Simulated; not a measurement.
NbPd3 under compression and expansion

Space group I4/mmm (No. 139). a = 3.870 Å, b = 3.870 Å, c = 7.960 Å, α = 90.00°, β = 90.00°, γ = 90.00°
```
atom  site  symmetry       x       y       z
  Nb    2a     4/mmm  0.0000  0.0000  0.0000
  Pd    4d      -4m2  0.0000  0.5000  0.2500
  Pd    2b     4/mmm  0.5000  0.5000  0.0000
```

The runs use the primitive cell with vectors (-1.935, 1.935, 3.980), (1.935, -1.935, 3.980), (1.935, 1.935, -3.980) Å, to which the k mesh refers.

The cell comes from COD entry 1522416, which wasn't checked; take it as a given geometry.

Spin polarisation is left out, and whether a magnetic state lies lower isn't shown here.

All numbers are computed: DFT, LDA, all-electron LAPW, scalar-relativistic; DFT, LDA, PAW with the program's default frozen-core files, scalar-relativistic.

For LAPW: a Γ-centred 15×15×15 k mesh, Fermi–Dirac smearing of 0.03 eV, basis error target 0.5 meV/atom, no spin polarisation. PAW takes a cutoff of 420 eV at this cell (files made with PBE, cores remade for this functional). The runs share mesh, smearing and spin set-up. Plane-wave (PAW) pressures include the program's estimate of the Pulay term.

The cell above is scaled evenly, with fractional coordinates and shape held.

```csv
V/V(cell),V (Å³/atom),"P, LAPW (GPa)","P, PAW (GPa)"
0.9400,14.008,11.81,11.78
0.9600,14.306,5.74,5.72
0.9800,14.604,0.36,0.35
0.9900,14.753,-2.09,-2.11
1.0000,14.902,-4.41,-4.41
1.0100,15.051,-6.58,-6.58
1.0200,15.200,-8.63,-8.63
1.0400,15.498,-12.36,-12.35
1.0600,15.796,-15.66,-15.64
```

Task: What do Birch–Murnaghan fits to the pressures give?

Result: LAPW: V0 = 14.63 Å³/atom, B0 = 246 GPa, B0′ = 5.0; PAW: V0 = 14.62 Å³/atom, B0 = 246 GPa, B0′ = 5.0.

PAW's V0 lies -0.01 % from the all-electron value and its B0 -0.2 %. With shape and internal coordinates held, B0 is an upper bound to the relaxed modulus.

Timing: 18 timed runs behind this (inputs of 4 atoms) took 24 s to 11 min of wall time each (median 4.3 min), on one thread of AMD EPYC 7R43 (Zen 3) or Arm Neoverse V1. Launch command: `dft run input.yaml --threads 1 --pin off --max-ram 4096MiB --backend cpu --events-out ev --progress --plain --runs-dir out`. The hosts were shared, and the program was a development build.
